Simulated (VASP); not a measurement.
# TiSi (Amm2) in VASP: further runs, part 2 of 2

VASP 6.6.1.

### Step 3. Single point, PBEsol+U

INCAR

```
SYSTEM = TiSi
  ALGO = Fast
  EDIFF = 1E-6
  ENCUT = 520
  GGA = PS
  ISIF = 2
  ISMEAR = -1
  LASPH = .TRUE.
  LCHARG = .FALSE.
  LDAU = .TRUE.
  LDAUJ = 0 0
  LDAUL = 2 -1
  LDAUPRINT = 1
  LDAUTYPE = 2
  LDAUU = 8 0
  LMAXMIX = 4
  LREAL = .FALSE.
  LWAVE = .FALSE.
  NELM = 100
  PREC = Accurate
  SIGMA = 0.05
```

KPOINTS

```
k-points
0
G
  7 10 10
  0 0 0
```

POSCAR

```
TiSi
1.0
    3.7989490000      0.0000000000      0.0000000000
    0.0000000000      1.8066970000      2.1394810000
    0.0000000000     -1.8066970000      2.1394810000
Ti Si
1 1
Direct
    0.0000000000      0.0448360000      0.0448360000
    0.5000000000      0.5566640000      0.5566640000
```

Potentials or basis: VASP PAW PBE potentials, release 64 (Ti_sv, Si).

On the command line:

```
$ cat potpaw_PBE.64/Ti_sv/POTCAR potpaw_PBE.64/Si/POTCAR > POTCAR
$ mpirun -np 1 vasp_std > vasp.out
```

OUTCAR:

```text
SYSTEM = TiSi
   EDIFF = 1E-6
   ENCUT = 520
   GGA = PS
   ISIF = 2
   ISMEAR = -1
   LASPH = .TRUE.
   LREAL = .FALSE.
   NELM = 100
   PREC = Accurate

 ion  position               nearest neighbor table
   1  0.000  0.045  0.045-   2 2.62   2 2.62   2 2.62   2 2.62   2 2.82   2 2.82   2 2.90   2 2.90

   2  0.500  0.557  0.557-   1 2.62   1 2.62   1 2.62   1 2.62   1 2.82   1 2.82   1 2.90   1 2.90

  LATTYP: Found a base centered orthorhombic cell.
 ALAT       =     3.6133940000
 B/A-ratio  =     1.1841946934
 C/A-ratio  =     1.0513519976

  Lattice vectors:

 A1 = (   0.0000000000,   1.8066970000,  -2.1394810000)
 A2 = (   0.0000000000,   1.8066970000,   2.1394810000)
 A3 = (   3.7989490000,   0.0000000000,   0.0000000000)

Analysis of symmetry for initial positions (statically):
=====================================================================
 Subroutine PRICEL returns:
 Original cell was already a primitive cell.

 Routine SETGRP: Setting up the symmetry group for a
 base centered orthorhombic supercell.

 Subroutine GETGRP returns: Found  4 space group operations
 (whereof  4 operations were pure point group operations)
 out of a pool of  8 trial point group operations.

The static configuration has the point symmetry C_2v.

Analysis of symmetry for dynamics (positions and initial velocities):
=====================================================================
 Subroutine PRICEL returns:
 Original cell was already a primitive cell.

 Routine SETGRP: Setting up the symmetry group for a
 base centered orthorhombic supercell.

 Subroutine GETGRP returns: Found  4 space group operations
 (whereof  4 operations were pure point group operations)
 out of a pool of  8 trial point group operations.

The dynamic configuration has the point symmetry C_2v.

[... 168 lines left out ...]
  o =  0.1648  v =  0.0000  0.0000  0.0000  0.0000  0.0000  1.0000  0.0000  0.0000  0.0000  0.0000      0.0000  0.0000  0.0000  0.0000  0.0000  0.0000  0.0000  0.0000  0.0000  0.0000
  o =  0.1648  v =  1.0000  0.0000  0.0000  0.0000  0.0000  0.0000  0.0000  0.0000  0.0000  0.0000      0.0000  0.0000  0.0000  0.0000  0.0000  0.0000  0.0000  0.0000  0.0000  0.0000
  o =  0.4222  v =  0.0000  1.0000  0.0000  0.0000  0.0000  0.0000  0.0000  0.0000  0.0000  0.0000      0.0000  0.0000  0.0000  0.0000  0.0000  0.0000  0.0000  0.0000  0.0000  0.0000
  o =  0.4222  v =  0.0000  0.0000  0.0000  0.0000  0.0000  0.0000  1.0000  0.0000  0.0000  0.0000      0.0000  0.0000  0.0000  0.0000  0.0000  0.0000  0.0000  0.0000  0.0000  0.0000

 number of electron      16.0000003 magnetization

 Free energy of the ion-electron system (eV)
  ---------------------------------------------------
  ext. energy  EPLUGINS =         0.00000000
  ---------------------------------------------------
  free energy    TOTEN  =        -9.43626767 eV

  energy without entropy =       -9.42916486  energy(sigma->0) =       -9.43271627

 E-fermi :  10.5688     XC(G=0): -11.8456

 val. band max:       10.5421962984   @ k =   0.0000   0.5000   0.5000
 cond. band min:      10.5761333530   @ k =   0.0000   0.5000   0.4000
 fundamental gap:      0.0339370546
 Fermi energy:        10.5687732990

 k-point     1 :       0.0000    0.0000    0.0000
  band No.  band energies     occupation
      1     -47.7810      2.00000
      2     -24.4307      2.00000
      3     -23.6838      2.00000
      4     -23.6395      2.00000
      5      -1.4935      2.00000
      6       8.3559      2.00000
      7       8.4696      2.00000
      8       8.7346      2.00000
      9      12.9488      0.00000
     10      14.1980      0.00000
     11      15.3647      0.00000
     12      16.2292      0.00000
[... 331 lines left out ...]
 k-point    24 :       0.4286    0.5000    0.0000
  band No.  band energies     occupation
      1     -47.7157      2.00000
      2     -24.3938      2.00000
      3     -24.1651      2.00000
      4     -23.6279      2.00000
      5       2.6571      2.00000
      6       5.2873      2.00000
      7       7.4395      2.00000
      8       8.3151      2.00000
      9      12.5471      0.00000
     10      13.3626      0.00000
     11      13.8645      0.00000
     12      14.7249      0.00000

 [... further k-points ...]
[... 5 lines left out ...]
  --------------------------------------------------------------------------------------
  -------------------------------------------------------------------------------------
  Total        2.3812807      2.2808447      1.3991103      0.0000000      0.0000000      0.0000000
  in kB      129.9074183    124.4282764     76.3264925      0.0000000      0.0000000      0.0000000
  external PRESSURE =     110.2207290 kB  Pullay stress =       0.0000000 kB

 VOLUME and BASIS-vectors are now :
 -----------------------------------------------------------------------------
  energy-cutoff  :      520.00
  volume of cell :       29.37
      direct lattice vectors                 reciprocal lattice vectors
     3.798949000  0.000000000  0.000000000     0.263230699  0.000000000  0.000000000
     0.000000000  1.806697000  2.139481000     0.000000000  0.276748121  0.233701538
     0.000000000 -1.806697000  2.139481000     0.000000000 -0.276748121  0.233701538

 POSITION                                       TOTAL-FORCE (eV/Angst)
 -----------------------------------------------------------------------------------
      0.00000      0.00000      0.19185         0.000000      0.000000      0.077839
      1.89947      0.00000      2.38194         0.000000      0.000000     -0.077839
 -----------------------------------------------------------------------------------
    total drift:                                0.000000      0.000000     -0.000043

  FREE ENERGIE OF THE ION-ELECTRON SYSTEM (eV)
  ---------------------------------------------------
  free  energy   TOTEN  =        -9.4362676687 eV

  energy  without entropy=       -9.4291648620  energy(sigma->0) =       -9.43271627
```

stdout:

```text
POSCAR found type information on POSCAR TiSi
 POSCAR found :  2 types and       2 ions
 scaLAPACK will be used
 -----------------------------------------------------------------------------
|                                                                             |
|                                                                             |
|     You enforced a specific xc type in the INCAR file but a different       |
|     I HOPE YOU KNOW WHAT YOU ARE DOING!                                     |
|                                                                             |
 -----------------------------------------------------------------------------

 LDA part: xc-table for (Slater+PW92), standard interpolation
 POSCAR, INCAR and KPOINTS ok, starting setup
 FFT: planning ... GRIDC
 FFT: planning ... GRID_SOFT
 FFT: planning ... GRID
 WAVECAR not read
 entering main loop
```

Run time: 1.7 min. Hardware: 1 thread of Intel Xeon Platinum 8488C (Sapphire Rapids), shared host; peak memory 0.17 GiB.

What came out:

| Item | Value |
| --- | --- |
| Free energy | -9.4363 eV |
| Pressure | 11.0 GPa |
| Largest force | 0.078 eV/Å |
| Band gap on the k mesh | none (metal or under the smearing width) |

Forces in eV/Å, atoms in the order of the input:
```
Ti   0.000  0.000  0.078
Si   0.000  0.000 -0.078
```

Eigenvalues of the final occupation matrices:
| site | spin | trace | eigenvalues |
| --- | --- | --- | --- |
| site 1 d | 1 | 0.90 | 0.07 0.09 0.15 0.16 0.42 |
| site 1 d | 2 | 0.90 | 0.07 0.09 0.15 0.16 0.42 |

Caveat: the PAW data sets were made with another functional, which shifts forces and pressure a little; U without spin polarisation on a metal has little footing; the U is typed as a test and isn't derived for this compound.

### Step 4. Single point, LDA

INCAR

```
  ADDGRID = False
  ALGO = Normal
  EDIFF = 1E-8
  ENCUT = 900
  GGA = CA
  ISIF = 2
  ISMEAR = 0
  LASPH = True
  LCHARG = False
  LREAL = False
  LWAVE = False
  NELM = 100
  PREC = Accurate
  SIGMA = 0.02
```

KPOINTS

```
k-points
0
Gamma
  7 10 10
```

POSCAR is that of step 3.

Potentials or basis: VASP PAW LDA potentials, release 64 (Ti_sv, Si).

On the command line:

```
$ cat potpaw_LDA.64/Ti_sv/POTCAR potpaw_LDA.64/Si/POTCAR > POTCAR
$ mpirun -np 1 vasp_std > vasp.out
```

OUTCAR:

```text
EDIFF = 1E-8
   ENCUT = 900
   GGA = CA
   ISIF = 2
   ISMEAR = 0
   LASPH = True
   LREAL = False
   NELM = 100
   PREC = Accurate

 ion  position               nearest neighbor table
   1  0.000  0.045  0.045-   2 2.62   2 2.62   2 2.62   2 2.62   2 2.82   2 2.82   2 2.90   2 2.90

   2  0.500  0.557  0.557-   1 2.62   1 2.62   1 2.62   1 2.62   1 2.82   1 2.82   1 2.90   1 2.90

  LATTYP: Found a base centered orthorhombic cell.
 ALAT       =     3.6133940000
 B/A-ratio  =     1.1841946934
 C/A-ratio  =     1.0513519976

  Lattice vectors:

[... 541 lines left out ...]
      8       8.3131      2.00000
      9      11.3432      0.00000
     10      11.6601      0.00000
     11      11.6893      0.00000
     12      13.2262      0.00000

 [... further k-points ...]
[... 5 lines left out ...]
  --------------------------------------------------------------------------------------
  -------------------------------------------------------------------------------------
  Total       -1.3324162     -1.4451414     -1.5323335      0.0000000      0.0000000      0.0000000
  in kB      -72.6880897    -78.8376566    -83.5942981      0.0000000      0.0000000      0.0000000
  external PRESSURE =     -78.3733481 kB  Pullay stress =       0.0000000 kB

 VOLUME and BASIS-vectors are now :
 -----------------------------------------------------------------------------
  energy-cutoff  :      900.00
  volume of cell :       29.37
      direct lattice vectors                 reciprocal lattice vectors
     3.798949000  0.000000000  0.000000000     0.263230699  0.000000000  0.000000000
     0.000000000  1.806697000  2.139481000     0.000000000  0.276748121  0.233701538
     0.000000000 -1.806697000  2.139481000     0.000000000 -0.276748121  0.233701538

 POSITION                                       TOTAL-FORCE (eV/Angst)
 -----------------------------------------------------------------------------------
      0.00000      0.00000      0.19185         0.000000      0.000000      0.034510
      1.89947      0.00000      2.38194         0.000000      0.000000     -0.034510
 -----------------------------------------------------------------------------------
    total drift:                               -0.000000      0.000000     -0.000014

  FREE ENERGIE OF THE ION-ELECTRON SYSTEM (eV)
  ---------------------------------------------------
  free  energy   TOTEN  =       -15.7235169012 eV

  energy  without entropy=      -15.7231670343  energy(sigma->0) =      -15.72334197
```

Wall time 72 s (1 thread of AMD EPYC 7R43 (Zen 3), shared host); peak memory 0.21 GiB.

Results:

| Property | Result |
| --- | --- |
| Free energy | -15.7235 eV |
| Pressure | -7.8 GPa |
| Largest force | 0.035 eV/Å |
| Band gap on the k mesh | none (metal or under the smearing width) |

Forces in eV/Å, atoms in the order of the input:
```
Ti   0.000  0.000  0.035
Si   0.000  0.000 -0.035
```

Levels at points of the mesh, in eV from the Fermi level:
```tsv
k point	band 4	band 5	band 6	band 7	band 8	band 9	band 10	band 11	band 12
(0.00, 0.00, 0.00)	-32.22	-11.51	-2.29	-1.46	-1.00	1.66	2.36	2.82	5.17
(0.00, 0.50, 0.00)	-32.24	-7.47	-6.14	-2.73	-0.81	1.72	2.31	4.28	4.97
(0.00, 0.50, 0.50)	-32.61	-5.75	-3.67	-1.24	-1.20	-0.80	-0.20	2.92	3.23
```

### Step 5. Single point, LDA

INCAR

```
  ADDGRID = False
  ALGO = Normal
  EDIFF = 1E-6
  ENCUT = 250
  GGA = CA
  ISIF = 2
  ISMEAR = 0
  LASPH = True
  LCHARG = False
  LREAL = False
  LWAVE = False
  NELM = 100
  PREC = Accurate
  SIGMA = 0.05
```

KPOINTS

```
k-points
0
Gamma
  2 3 3
```

POSCAR is that of step 4.

On the command line:

```
$ cat potpaw_LDA.64/Ti_sv/POTCAR potpaw_LDA.64/Si/POTCAR > POTCAR
$ mpirun -np 1 vasp_std > vasp.out
```

Run time: 1.6 s. Hardware: 1 thread of AMD EPYC 7R43 (Zen 3), shared host; peak memory 0.07 GiB.

The run converged, but a check on its numbers failed (symmetry, net force, bounds or a known fault of this set-up), so they aren't taken as properties of the crystal.

Caveat: the k mesh is coarse (spacing up to 0.83 Å⁻¹), so the values aren't converged; the cutoff lies under the usual one of these potentials, so the numbers hold a large basis-set error.

### Step 6. For comparison

An earlier run on the cell as given: functional PBEsol; potentials or basis VASP PAW PBE potentials, release 64 (Ti_sv, Si); cutoff 520 eV; k mesh 7 × 10 × 10; occupations fermi-dirac, width 0.05 eV; no spin polarisation.

* Pressure: -4.4 GPa
* Largest force: 0.042 eV/Å
* Band gap on the k mesh: none (metal or under the smearing width)

### Step 7. Overview

```tsv
level	potentials or basis	U	cutoff (eV)	smearing	ladder	gap on the mesh (eV)	pressure (GPa)	largest force (eV/Å)
PBEsol+U	VASP PAW PBE potentials, release 64 (Ti_sv, Si)	Ti d U = 6 eV	520	fermi-dirac 0.05 eV	-	none	6.5	0.06
PBEsol+U	VASP PAW PBE potentials, release 64 (Ti_sv, Si)	Ti d U = 8 eV	520	fermi-dirac 0.05 eV	-	none	11.0	0.08
LDA	VASP PAW LDA potentials, release 64 (Ti_sv, Si)	-	900	gaussian 0.02 eV	-	none	-7.8	0.03
PBEsol	VASP PAW PBE potentials, release 64 (Ti_sv, Si)	-	520	fermi-dirac 0.05 eV	free	none	-4.4	0.04
```

Alike in all rows: task single point; no spin polarisation; cell as given; k mesh 7 × 10 × 10.

Caveats: the PAW data sets were made with another functional, which shifts forces and pressure a little (some runs); U without spin polarisation on a metal has little footing (some runs); the U is typed as a test and isn't derived for this compound (some runs).

Absolute energies hang on the potentials; compare differences alone.
